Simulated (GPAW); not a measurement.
# Al (Fm-3m) in GPAW: settings compared, part 2 of 2

GPAW 26.7.0. The steps go on from the part before.

### 3 Band structure, r4SCAN

The input, run.py:

```python
from ase.dft.bandgap import bandgap
from ase.io import write
from ase.spacegroup import crystal
from ase.units import GPa
from gpaw import GPAW, PW

# Al 4a
atoms = crystal(['Al'],
                basis=[[0.0, 0.0, 0.0]],
                spacegroup=225, setting=1,  # Fm-3m
                cellpar=[4.04961, 4.04961, 4.04961, 90.0, 90.0, 90.0],
                primitive_cell=True)

calc = GPAW(mode=PW(600),
            xc='MGGA_X_R4SCAN+MGGA_C_R2SCAN',
            kpts={'size': (11, 11, 11), 'gamma': True},
            occupations={'name': 'fermi-dirac', 'width': 0.05},
            nbands=7,
            convergence={'density': 1e-05, 'energy': 1e-05},
            maxiter=150,
            txt='gpaw.txt')
atoms.calc = calc
energy = atoms.get_potential_energy()
forces = atoms.get_forces()
stress = atoms.get_stress()
calc.write('gs.gpw')
write('result.traj', atoms)
print(f'Energy: {energy:.6f} eV')
print('Forces (eV/A):')
print(forces.round(4))
print('Stress (GPa):', (stress / GPa).round(3))
print('Fermi level:', round(calc.get_fermi_level(), 4), 'eV')
print(f'Gap: {bandgap(calc)[0]:.4f} eV, direct: {bandgap(calc, direct=True)[0]:.4f} eV')

path = atoms.cell.bandpath('GXWKGLUWLK,UX', npoints=60, eps=1e-4)
bs_calc = calc.fixed_density(kpts=path, symmetry='off', nbands=13,
                             convergence={'bands': 'CBM+6.0', 'eigenstates': 1e-6}, txt='bands.txt')
bs = bs_calc.band_structure()
bs.write('bs.json')
print(f'Gap on the path: {bandgap(bs_calc)[0]:.4f} eV')
```

Potentials or basis: GPAW PAW data sets (gpaw-data 1.2.1), pw.

Launch:

```bash
$ OMP_NUM_THREADS=1 python run.py
```

It converged, with:

```yaml
Free_energy: -6.7625 eV
Pressure: -3.0 GPa
Band_gap_along_the_path: none (metal or under the smearing width)
```

Levels at the corners of the path, in eV from the Fermi level:
```tsv
point	band 1	band 2	band 3	band 4
Γ	-11.69	13.46	13.46	13.46
X	-3.13	-1.63	5.32	6.04
W	-0.94	-0.94	0.07	1.44
K	-2.04	-1.50	-0.29	7.05
Γ	-11.69	13.46	13.46	13.46
L	-4.93	-4.49	12.09	12.09
U	-2.04	-1.50	-0.29	7.05
W	-0.94	-0.94	0.07	1.44
L	-4.93	-4.49	12.09	12.09
K	-2.04	-1.50	-0.29	7.05
U	-2.04	-1.50	-0.29	7.05
X	-3.13	-1.63	5.32	6.04
```

Caveat: the PAW data sets were made with another functional, which shifts forces and pressure a little.

### 4 Equation of state, C09-vdW

The input, run.py:

```python
from ase.eos import EquationOfState
from ase.io import Trajectory, read
from ase.units import GPa
from gpaw import GPAW, PW

atoms = read('Al.xyz')

traj = Trajectory('eos.traj', 'w')
volumes, energies = [], []
for x in [0.94, 0.96, 0.98, 1.0, 1.02, 1.04, 1.06]:
    a = atoms.copy()
    a.set_cell(atoms.cell * x**(1 / 3), scale_atoms=True)
    calc = GPAW(mode=PW(600),
                xc={'name': 'C09-vdW', 'backend': 'libvdwxc'},
                kpts={'size': (11, 11, 11), 'gamma': True},
                occupations={'name': 'fermi-dirac', 'width': 0.05},
                nbands=7,
                convergence={'density': 1e-05, 'energy': 1e-05},
                maxiter=150,
                txt=f'eos-{x:.2f}.txt')
    a.calc = calc
    energies.append(a.get_potential_energy(force_consistent=True))
    volumes.append(a.get_volume())
    calc.write(f'eos-{x:.2f}.gpw')
    traj.write(a)
    print(f'{x:.2f} {volumes[-1]:10.4f} A^3 {energies[-1]:14.6f} eV', flush=True)

v0, e0, B = EquationOfState(volumes, energies, eos='birchmurnaghan').fit()
print(f'V0 = {v0:.4f} A^3, E0 = {e0:.6f} eV, B0 = {B / GPa:.2f} GPa')
```

The input, Al.xyz:

```xyz
1
Lattice="0.0000000000 2.0248050000 2.0248050000 2.0248050000 0.0000000000 2.0248050000 2.0248050000 2.0248050000 0.0000000000" Properties=species:S:1:pos:R:3 pbc="T T T"
Al     0.0000000000      0.0000000000      0.0000000000
```

Launch:

```bash
$ OMP_NUM_THREADS=1 python run.py
```

Hardware: 1 thread of Arm Neoverse V1, shared host.

Results (log left out):

```yaml
Equilibrium_volume: 16.57 Å³/atom
Bulk_modulus: 79 GPa
Pressure_derivative_of_the_bulk_modulus: 4.4
```

Energy against volume, from the lowest point:
```
volume (Å³/atom)  energy (meV/atom)
          15.607              15.21
          15.939               6.26
          16.271               1.32
          16.603               0.00
          16.935               1.92
          17.267               6.74
          17.599              14.14
```

Caveat: the PAW data sets were made with another functional, which shifts forces and pressure a little.

### 5 Equation of state, PBE

The input, run.py:

```python
from ase import Atoms
from ase.eos import EquationOfState
from ase.io import Trajectory
from ase.units import GPa
from gpaw import GPAW, PW, setup_paths

setup_paths.insert(0, '.')

atoms = Atoms(['Al'],
              cell=[[0.0, 2.024805, 2.024805],
                    [2.024805, 0.0, 2.024805],
                    [2.024805, 2.024805, 0.0]],
              scaled_positions=[[0.0, 0.0, 0.0]],
              pbc=True)

traj = Trajectory('eos.traj', 'w')
volumes, energies = [], []
for x in [0.94, 0.96, 0.98, 1.0, 1.02, 1.04, 1.06]:
    a = atoms.copy()
    a.set_cell(atoms.cell * x**(1 / 3), scale_atoms=True)
    calc = GPAW(mode=PW(1100),
                xc='PBE',
                kpts={'size': (11, 11, 11), 'gamma': True},
                occupations={'name': 'fermi-dirac', 'width': 0.05},
                setups='sg15',
                nbands=-6,
                convergence={'density': 1e-05, 'energy': 1e-05},
                maxiter=150,
                txt=f'eos-{x:.2f}.txt')
    a.calc = calc
    energies.append(a.get_potential_energy(force_consistent=True))
    volumes.append(a.get_volume())
    p = -a.get_stress()[:3].mean() / GPa
    calc.write(f'eos-{x:.2f}.gpw')
    traj.write(a)
    print(f'{x:.2f} {volumes[-1]:10.4f} A^3 {energies[-1]:14.6f} eV {p:9.3f} GPa', flush=True)

v0, e0, B = EquationOfState(volumes, energies, eos='birchmurnaghan').fit()
print(f'V0 = {v0:.4f} A^3, E0 = {e0:.6f} eV, B0 = {B / GPa:.2f} GPa')
```

Potentials or basis: SG15 ONCV 1.2, pw.

Launch:

```bash
$ OMP_NUM_THREADS=1 python run.py
```

Hardware: 1 thread of Arm Neoverse V1, shared host.

The run converged. Its results:

- Equilibrium volume: 16.56 Å³/atom
- Bulk modulus: 79 GPa
- Pressure derivative of the bulk modulus: 4.6

Energy against volume, from the lowest point:
```csv
volume (Å³/atom),energy (meV/atom)
15.607,15.03
15.939,6.14
16.271,1.24
16.603,0.00
16.935,1.97
17.267,6.84
17.599,14.28
```

### 6 Band structure, TPSS

The input, run.py:

```python
from ase.dft.bandgap import bandgap
from ase.io import write
from ase.spacegroup import crystal
from ase.units import GPa
from gpaw import GPAW, PW

# Al 4a
atoms = crystal(['Al'],
                basis=[[0.0, 0.0, 0.0]],
                spacegroup=225, setting=1,  # Fm-3m
                cellpar=[4.04961, 4.04961, 4.04961, 90.0, 90.0, 90.0],
                primitive_cell=True)

calc = GPAW(mode=PW(600),
            xc='MGGA_X_TPSS+MGGA_C_TPSS',
            kpts={'size': (11, 11, 11), 'gamma': True},
            occupations={'name': 'fermi-dirac', 'width': 0.05},
            nbands=7,
            convergence={'density': 1e-05, 'energy': 1e-05},
            maxiter=150,
            txt='gpaw.txt')
atoms.calc = calc
energy = atoms.get_potential_energy()
forces = atoms.get_forces()
stress = atoms.get_stress()
calc.write('gs.gpw')
write('result.traj', atoms)
print(f'Energy: {energy:.6f} eV')
print('Forces (eV/A):')
print(forces.round(4))
print('Stress (GPa):', (stress / GPa).round(3))
print('Fermi level:', round(calc.get_fermi_level(), 4), 'eV')
print(f'Gap: {bandgap(calc)[0]:.4f} eV, direct: {bandgap(calc, direct=True)[0]:.4f} eV')

path = atoms.cell.bandpath('GXWKGLUWLK,UX', npoints=100, eps=1e-4)
bs_calc = calc.fixed_density(kpts=path, symmetry='off', nbands=13,
                             convergence={'bands': 'CBM+6.0', 'eigenstates': 1e-6}, txt='bands.txt')
bs = bs_calc.band_structure()
bs.write('bs.json')
print(f'Gap on the path: {bandgap(bs_calc)[0]:.4f} eV')
```

Potentials or basis: GPAW PAW data sets (gpaw-data 1.2.1), pw.

Launch:

```bash
$ OMP_NUM_THREADS=1 python run.py
```

Hardware: 1 thread of Arm Neoverse V1, shared host.

It converged, with:

| Property | Result |
| --- | --- |
| Free energy | -7.8822 eV |
| Pressure | -1.9 GPa |
| Band gap along the path | none (metal or under the smearing width) |

Levels at the corners of the path, in eV from the Fermi level:
```csv
point,band 1,band 2,band 3,band 4,band 5
Γ,-11.12,12.61,12.61,12.61,14.17
X,-2.94,-1.60,5.22,5.60,5.60
W,-0.86,-0.86,0.12,1.17,15.85
K,-1.90,-1.38,-0.38,6.57,8.19
Γ,-11.12,12.61,12.61,12.61,14.17
L,-4.62,-4.36,11.41,11.41,11.47
U,-1.90,-1.38,-0.38,6.57,8.19
W,-0.86,-0.86,0.12,1.17,15.85
L,-4.62,-4.36,11.41,11.41,11.47
K,-1.90,-1.38,-0.38,6.57,8.19
U,-1.90,-1.38,-0.38,6.57,8.19
X,-2.94,-1.60,5.22,5.60,5.60
```

Caveat: the PAW data sets were made with another functional, which shifts forces and pressure a little.

### 7 The runs side by side

```csv
task,level,potentials or basis,cutoff (eV),band path,band points,pressure (GPa),V0 of scaled cells (Å³/atom),B0 (GPa)
equation of state,SCAN,"GPAW PAW data sets (gpaw-data 1.2.1), pw",600,-,-,-,-,-
band structure,r4SCAN,"GPAW PAW data sets (gpaw-data 1.2.1), pw",600,"GXWKGLUWLK,UX",60,-3.0,-,-
equation of state,C09-vdW,"GPAW PAW data sets (gpaw-data 1.2.1), pw",600,-,-,-,16.57,79
equation of state,PBE,"SG15 ONCV 1.2, pw",1100,-,-,-,16.56,79
band structure,TPSS,"GPAW PAW data sets (gpaw-data 1.2.1), pw",600,"GXWKGLUWLK,UX",100,-1.9,-,-
```

Alike in all rows: no spin polarisation; cell as given; k mesh 11 × 11 × 11; smearing fermi-dirac 0.05 eV.

Caveats: the PAW data sets were made with another functional, which shifts forces and pressure a little (some runs).

Total energies depend on the potentials used, so only differences within one code and one set of settings carry meaning.

### 8 Against experiment

Step 4. Measured bulk modulus of Al: 76.9 GPa (quoted in “The interpretation of polycrystalline coherent inelastic neutron scattering from aluminium”, 2013, pmc:3831299). This calculation gives 79 GPa (+2.4 %). The fit is for a static lattice scaled at fixed shape and fixed fractional positions. The cell as given is a measured one (16.60 Å³/atom); C09-vdW puts the equilibrium volume -0.2 % from it, thermal expansion not counted.

Step 5. Measured bulk modulus of Al: 76.9 GPa (quoted in “The interpretation of polycrystalline coherent inelastic neutron scattering from aluminium”, 2013, pmc:3831299). This calculation gives 79 GPa (+2.4 %). The fit is for a static lattice scaled at fixed shape and fixed fractional positions. The cell as given is a measured one (16.60 Å³/atom); PBE puts the equilibrium volume -0.3 % from it, thermal expansion not counted.
